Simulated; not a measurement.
A sound run on FeAgO₂ (R-3m), total moment held at 2.42 μB (DFT, LDA, PAW with the program's default frozen-core files, scalar-relativistic):

```yaml
crystal:
  lattice:
    - [1.51955, 0.8773126015, 6.1966666667]
    - [-1.51955, 0.8773126015, 6.1966666667]
    - [0.0, -1.7546252031, 6.1966666667]
  atoms:
    - { symbol: Fe, position: [0.5, 0.5, 0.5], spin: 2.42 }
    - { symbol: Ag, position: [0.0, 0.0, 0.0] }
    - { symbol: O, position: [0.1112, 0.1112, 0.1112] }
    - { symbol: O, position: [0.8888, 0.8888, 0.8888] }
magnetization:
  spin_polarized: true
  initial_magnetization: 2.42
  spin_locking: { lock_magnetization: hard }
kpoints:
  mp_grid: { grid: [11, 11, 11] }
scf:
  occupations: { method: fermi_dirac, width: 0.05 }
  lower_state_search: "off"
hamiltonian:
  xc: lda
  pseudopotentials: { kind: paw }
output:
  forces: true
  stress: true
  eigenvalues: true
```

It converged in 13 iterations. Site moments (μB): Fe1 2.17, Ag2 -0.01, O3 0.02, O4 0.02. Cell moment 2.42 μB. Pressure -19.45 GPa.

The input is then changed, output keys apart:

```diff
-  mp_grid: { grid: [11, 11, 11] }
+  mp_grid: { grid: [9, 9, 9] }
+  hubbard: { sites: [{ species: Ag, l: d, u_eff: 6.0 }], double_counting: amf }
```

**Question.** How does the run end?

**Answer.** The calculation finished and met its thresholds. Free energy -12986.4193 eV against -12986.3556 eV (not comparable, since the functional, the files or the filling changed), cell moment 2.42 μB, pressure -19.85 GPa. These settings were drawn wide on purpose, so the numbers show their effect and aren't offered as converged values.
```
Warning: output.stress: scf.convergence.dr2_threshold = 1e-7 eV (the SCF's general default) is looser than the 4e-10 eV advised for a printed stress (1e-10 eV for each atom of the cell: 4). What an SCF threshold leaves in a stress goes as its square root, and in the free energy as the threshold itself, and one threshold admits the most on a small cell: of the crystals measured, under no hybrid fun …
basis.fft_grid_basis auto: the FFT boxes are laid along the combinations [[1, 0, -1], [0, 1, -1], [0, 0, 1]] of the cell's own vectors, 3.039, 3.039 and 6.440 Å long. The dense box has 24×24×45 points. Along the cell's own vectors, as sized, it would have 45×45×45, 3.52 times as many. Of the 12 symmetry operations that the crystal satisfies within crystal.symmetry.tolerance (time reversal apart; o …
Fe: projections on atomic orbitals take those of the free atom [Ne] 3s2 3p6 3d6 4s2, of charge +0.00 (hamiltonian.pseudopotentials.projection_atoms); the dataset's partial waves leave at most 1.1e-6 of an orbital's norm unspanned inside its sphere
Ag: projections on atomic orbitals take those of the free atom [Ar 3d10] 4s2 4p6 4d10 5s1, of charge +0.00 (hamiltonian.pseudopotentials.projection_atoms); the dataset's partial waves leave at most 1.2e-5 of an orbital's norm unspanned inside its sphere
O: projections on atomic orbitals take those of the free atom [He] 2s2 2p4, of charge +0.00 (hamiltonian.pseudopotentials.projection_atoms); the dataset's partial waves leave at most 1.9e-8 of an orbital's norm unspanned inside its sphere
Engine: dft
Pseudopotentials: kind: paw
Pseudopotential: Fe, paw, valence charge 16, recommended cutoff 420 eV (normal), Fe.paw
Pseudopotential: Ag, paw, valence charge 19, recommended cutoff 420 eV (normal), Ag.paw
[...]
       -0.000000      -0.000000     -15.928563
  P = ⅓ Tr σ = -19.8450 GPa (-198.450 kbar)
--- Band table (eV; the first three rows and the last of 170) ---
  k-point 0 ↑: bands = ["-80.0456", "-76.6467", "-43.6953", "-43.5035", "-43.5035", "-43.1474", "-43.1474", "-42.8243", "-7.9651", "-6.5770", "3.7408", "5.7798", "5.7798", "6.3933", "7.1979", "7.1979", "7.8476", "7.9692", "7.9692", "8.9219", "8.9219", "9.1842", "9.1842", "9.6516", "12.3929", "12.3929", "12.7584", "16.9115", "18.6085", "22.4094"]
  k-point 1 ↑: bands = ["-80.0451", "-76.6462", "-43.6944", "-43.5113", "-43.5055", "-43.1529", "-43.1487", "-42.8234", "-7.8596", "-6.5723", "3.8742", "5.5484", "5.8435", "6.5707", "7.1335", "7.3276", "7.7961", "7.9157", "8.1051", "8.2651", "8.4937", "9.4409", "9.6058", "9.7045", "12.0870", "12.3139", "12.9977", "17.3825", "18.9083", "22.8119"]
  k-point 2 ↑: bands = ["-80.0437", "-76.6450", "-43.6922", "-43.5312", "-43.5107", "-43.1669", "-43.1521", "-42.8213", "-7.5768", "-6.5662", "4.2136", "5.1752", "6.0079", "6.5837", "6.8238", "7.4467", "7.5605", "7.7162", "7.8921", "8.3045", "8.5377", "9.5418", "9.8435", "9.9069", "11.5763", "12.1674", "13.3856", "18.4410", "19.6656", "23.2292"]
  k-point 84 ↓: bands = ["-80.0544", "-74.0552", "-43.7085", "-43.5172", "-43.5114", "-40.5739", "-40.5689", "-40.4452", "-7.6512", "-6.6850", "5.3023", "5.6783", "6.4791", "6.7715", "7.0287", "7.0993", "7.2850", "7.3450", "7.3554", "9.2301", "9.4432", "11.3590", "11.4848", "12.0836", "13.2454", "13.6483", "14.3387", "16.1982", "20.1391", "22.2368"]
Occupation matrices written to <dir>
```

Run times: of two timed runs behind this (inputs of 4 atoms), the shorter took 21 s of wall time and the longer 31 s, on 2 threads of Arm Neoverse N1. Launch command: `dft run input.yaml --threads 2 --pin off --max-ram 6144MiB --backend cpu --events-out ev --progress --plain --runs-dir out`. The hosts were shared with other jobs. The program was a development build.
